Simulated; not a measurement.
Structure: B2O3 (Cmc2_1) from a database of computed structures, at its r2SCAN minimum. Around B lie 4 O at 1.38–1.51 Å; around O lie 2 B at 1.38 Å; around O lie 3 B at 1.49–1.51 Å.

Space group Cmc2_1 (No. 36). a = 7.808 Å, b = 4.617 Å, c = 4.132 Å, α = 90.00°, β = 90.00°, γ = 90.00°
```json
{"atom": "B", "site": "8b", "symmetry": "1", "x": "0.1651", "y": "0.1591", "z": "0.5678"}
{"atom": "O", "site": "4a", "symmetry": "m..", "x": "0.5000", "y": "0.7453", "z": "0.5003"}
{"atom": "O", "site": "8b", "symmetry": "1", "x": "0.7909", "y": "0.8696", "z": "0.4184"}
```

3 runs of the program on this cell differ in the functional (and in the settings that go with it). Levels are in eV from each run's valence top; v1 is the last filled band, c1 the first empty one.

Run A, mean stress -1.9 GPa (compression positive):
```
point     v5     v3     v1     c1     c2     c3
    Γ  -1.51  -0.63  -0.25  10.63  11.31  11.87
    Y  -1.16  -0.88  -0.45  11.36  11.82  12.00
   F₀  -1.55  -0.91  -0.41  11.01  11.81  12.57
```

Run B, mean stress -4.5 GPa (compression positive):
```
point     v5     v3     v1     c1     c2     c3
    Γ  -1.53  -0.63  -0.23  12.32  13.07  13.62
    Y  -1.18  -0.90  -0.45  13.15  13.63  13.80
   F₀  -1.58  -0.92  -0.42  12.79  13.60  14.34
```

Run C, mean stress -1.9 GPa (compression positive):
```
point     v5     v3     v1     c1     c2     c3
    Γ  -1.51  -0.63  -0.25  11.40  12.10  12.66
    Y  -1.16  -0.88  -0.45  12.16  12.61  12.80
   F₀  -1.55  -0.91  -0.42  11.81  12.60  13.36
```

Problem. Match the runs to HSE06, DDH-PBE0, PBE0.

Solution. A is HSE06, B is DDH-PBE0, C is PBE0. In order of the gap: HSE06 10.63, PBE0 11.40, DDH-PBE0 12.32 eV.

Spin-unpolarised throughout; all numbers are computed.

The stress of a hybrid is loosely converged in these runs.

The meshes of the hybrids are coarse, so their gaps aren't converged to the digits shown.

Timing: 7 timed runs behind this (inputs of 10 atoms) took 8.6 s to 5.5 min of wall time each (median 59 s), on 4 threads of Intel Xeon at 2.7 GHz. Of these: PBE band structure, 8.6 s; PBE relaxation, 36 s; r2SCAN relaxation, 43 s; HSE06 single point, 4.3 min; PBE0 single point, 4.6 min. Launch command: `dft run input.yaml --threads 4 --pin off --max-ram 7372MiB --backend cpu --events-out ev --progress --plain --runs-dir out`. This isn't a like-for-like benchmark. The hosts were shared with other jobs. The program was a development build.
